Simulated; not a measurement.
# How the vibrations of TiAl2 change with volume

These are results of DFT PBEsol, scalar-relativistic, plane waves, PAW, not measurements. Plane waves to 420 eV; Γ-centred k mesh 10×10×10; Fermi-Dirac smearing of 0.15 eV. No spin polarisation. Phonons by linear response, acoustic sum rule imposed.

Relaxed structure:
```cif
data_structure
_symmetry_space_group_name_H-M 'Cmmm'
_symmetry_Int_Tables_number 65
_cell_length_a 3.9072
_cell_length_b 12.0624
_cell_length_c 3.9678
_cell_angle_alpha 90.000
_cell_angle_beta 90.000
_cell_angle_gamma 90.000
_cell_volume 187.01
loop_
_atom_site_label
_atom_site_type_symbol
_atom_site_symmetry_multiplicity
_atom_site_Wyckoff_symbol
_atom_site_fract_x
_atom_site_fract_y
_atom_site_fract_z
_atom_site_occupancy
Ti1 Ti 4 i 0.50000 0.84371 0.00000 1
Al1 Al 2 a 0.00000 0.00000 0.00000 1
Al2 Al 4 j 0.50000 0.67286 0.50000 1
Al3 Al 2 c 0.50000 0.00000 0.50000 1
```

In a metal, frequencies depend on the k mesh and the smearing, soft modes most.

Cells at 0.98 and 1.02 times the equilibrium volume were relaxed in shape and atoms as far as symmetry leaves them free; γ = −d ln ν / d ln V, modes matched by rank.

(1) Give the optical frequencies at Γ (cm⁻¹) at the three volumes and the mode Grüneisen parameters.

(2) What pressures hold the two strained cells, and what bulk modulus follows?

## Answers

(1)
| 0.98 V | V | 1.02 V | γ | degeneracy |
| --- | --- | --- | --- | --- |
| 226 | 220 | 213 | 1.45 | 1 |
| 239 | 233 | 226 | 1.43 | 1 |
| 244 | 236 | 229 | 1.53 | 1 |
| 250 | 243 | 235 | 1.56 | 1 |
| 250 | 243 | 236 | 1.50 | 1 |
| 266 | 258 | 250 | 1.54 | 1 |
| 291 | 282 | 274 | 1.54 | 1 |
| 300 | 291 | 283 | 1.40 | 1 |
| 317 | 307 | 298 | 1.55 | 1 |
| 318 | 309 | 299 | 1.55 | 1 |
| 325 | 315 | 305 | 1.56 | 1 |
| 341 | 330 | 320 | 1.57 | 1 |
| 350 | 339 | 329 | 1.55 | 1 |
| 367 | 356 | 345 | 1.57 | 1 |
| 368 | 356 | 345 | 1.60 | 1 |

(2) 2.39 GPa at 0.98 V and -2.17 GPa at 1.02 V, so B = −dP/d ln V ≈ 114 GPa.

Wall times, where recorded: PBEsol fixed-volume relaxation (2 runs, 6 atoms), 26 to 27 s each; PBEsol cell relaxation (6 atoms), 28 s; PBEsol phonon run (3 runs), 2.7 to 5.6 min each. They ran on 2 threads of Intel Xeon 6975P-C (Granite Rapids) or Intel Xeon Platinum 8259CL (Skylake/Cascade Lake). Launch command of the longest: `dft run input.yaml --threads 2 --pin off --max-ram 7168MiB --backend cpu --events-out ev --progress --plain --runs-dir out`. Each time covers all that its run computed. The hosts were shared with other jobs. The program was a development build.
